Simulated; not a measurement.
## Debugging a calculation of InP3

Intended: InP3, PBE, plane waves and PAW. The input:

```yaml
crystal:
  lattice:
    - [3.7244993001, 2.1503406735, 3.295]
    - [-3.7244993001, 2.1503406735, 3.295]
    - [0.0, -4.300681347, 3.295]
  atoms:
    - { symbol: In, position: [0.0, 0.0, 2.7233] }
    - { symbol: In, position: [0.0, 0.0, 7.1617] }
    - { symbol: P, position: [2.0667, -1.1932, 6.043] }
    - { symbol: P, position: [0.0, 2.3864, 6.043] }
    - { symbol: P, position: [-2.0667, -1.1932, 6.043] }
    - { symbol: P, position: [-2.0667, 1.1932, 3.842] }
    - { symbol: P, position: [2.0667, 1.1932, 3.842] }
    - { symbol: P, position: [0.0, -2.3864, 3.842] }
basis:
  ecutwfc: 420
kpoints:
  mp_grid: { grid: [6, 6, 6] }
hamiltonian:
  xc: pbe
scf:
  occupations: { method: gaussian, width: 0.1 }
  max_iter: 77
output:
  forces: true
  stress: true
  eigenvalues: true
```

Command:

```bash
dft run input.yaml --threads 2 --pin off --max-ram 5120MiB --backend cpu --events-out ev --progress --plain --runs-dir out
```

The program printed (HF is the Harris–Foulkes energy, dr2 the density residual in eV):

```text
Pseudopotential: In, paw, valence charge 13, recommended cutoff 420 eV (normal)
Pseudopotential: P, paw, valence charge 5, recommended cutoff 420 eV (normal)
Crystal: 8 atoms, lattice volume = 158.337 Å³
Basis set: ecut = 420 eV, 3089 PW (Γ), exchange–correlation on 80×80×80 points (8 copies of the dense FFT grid, shifted against one another)
Bands: 36, of which v1, the nominal top of the filled ones, is band 28 counted from 1 (27 counted from 0)
Symmetry: 2 space group operations
Space group: P-1 (ITA 2), of the structure as read, at distance tolerance 5.4e-5 Å
k-points: 112 of 216
Initial density: superposition of atomic densities, corrected by the library's trained network
SCF iter   1: HF=-106285.937037 eV  Δρ=5.36e0  dr2=1.10e5
SCF iter   2: HF=-20256.864433 eV  Δρ=2.14e0  dr2=9.49e3
SCF iter   3: HF=-15984.830411 eV  Δρ=1.23e0  dr2=2.60e3
SCF iter   4: HF=-15388.179138 eV  Δρ=4.74e-1  dr2=5.82e2
   ...
SCF iter  14: HF=-15202.218385 eV  Δρ=1.60e-5  dr2=6.83e-7
SCF iter  15: HF=-15202.218385 eV  Δρ=5.94e-6  dr2=1.00e-7
SCF iter  16: F=-15202.218385 eV  HF=-15202.218385 eV  Δρ=2.67e-6  dr2=2.34e-8
SCF 1 converged in 16 iterations: F = -15202.218385 eV  dr2 = 2.34e-8
SCF converged after 16 iterations
Free energy (F): -15202.218385 eV
E sigma→0 (E₀):  -15202.209659 eV
Entropy (-TS):   -0.017451 eV (-2.181 meV/atom)
Fermi energy:    8.321026 eV
--- Forces (eV/Å), atoms counted from 1 ---
  atom   1  In   116.44066741    48.18013431  -181.47401741
  atom   2  In  -116.44066741   -48.18013431   181.47401741
  atom   3  P    452.97111042   218.01128989   261.36528114
  atom   4  P     -7.95128824   -31.65525512    31.27475208
  atom   5  P   -334.54457545  -233.15867180  -401.01839849
  atom   6  P   -452.97111042  -218.01128989  -261.36528114
  atom   7  P    334.54457545   233.15867180   401.01839849
  atom   8  P      7.95128824    31.65525512   -31.27475208
--- Stress (GPa, compression-positive) ---
      659.354795     202.162744      20.465386
      202.162660     280.169989     118.793884
       20.465372     118.794020     765.355868
  P = ⅓ Tr σ = 568.2936 GPa (5682.936 kbar)
```

Question: The run converged, but its numbers aren't those of the intended crystal and state. Why?

Answer: The fault is Cartesian positions typed as fractional ones. The positions, taken modulo the cell, no longer form the crystal. The cure is fractional positions.

The change to the input (which also takes the iteration limit of the reference run):

```diff
 crystal:
   atoms:
-    - { symbol: In, position: [0.0, 0.0, 2.7233] }
-    - { symbol: In, position: [0.0, 0.0, 7.1617] }
-    - { symbol: P, position: [2.0667, -1.1932, 6.043] }
-    - { symbol: P, position: [0.0, 2.3864, 6.043] }
-    - { symbol: P, position: [-2.0667, -1.1932, 6.043] }
-    - { symbol: P, position: [-2.0667, 1.1932, 3.842] }
-    - { symbol: P, position: [2.0667, 1.1932, 3.842] }
-    - { symbol: P, position: [0.0, -2.3864, 3.842] }
+    - { symbol: In, position: [0.2755, 0.2755, 0.2755] }
+    - { symbol: In, position: [0.7245, 0.7245, 0.7245] }
+    - { symbol: P, position: [0.7963, 0.2414, 0.7963] }
+    - { symbol: P, position: [0.7963, 0.7963, 0.2414] }
+    - { symbol: P, position: [0.2414, 0.7963, 0.7963] }
+    - { symbol: P, position: [0.2037, 0.7586, 0.2037] }
+    - { symbol: P, position: [0.7586, 0.2037, 0.2037] }
+    - { symbol: P, position: [0.2037, 0.2037, 0.7586] }
 scf:
-  max_iter: 77
```

With the mended input the run converges and gives no gap, a largest force of 0.178 eV/Å. The faulty run's energy lay 66.02 eV per atom higher.

The mended run took 26 s on 2 threads of AMD EPYC (Zen 3) (shared host), peak memory 0.52 GiB.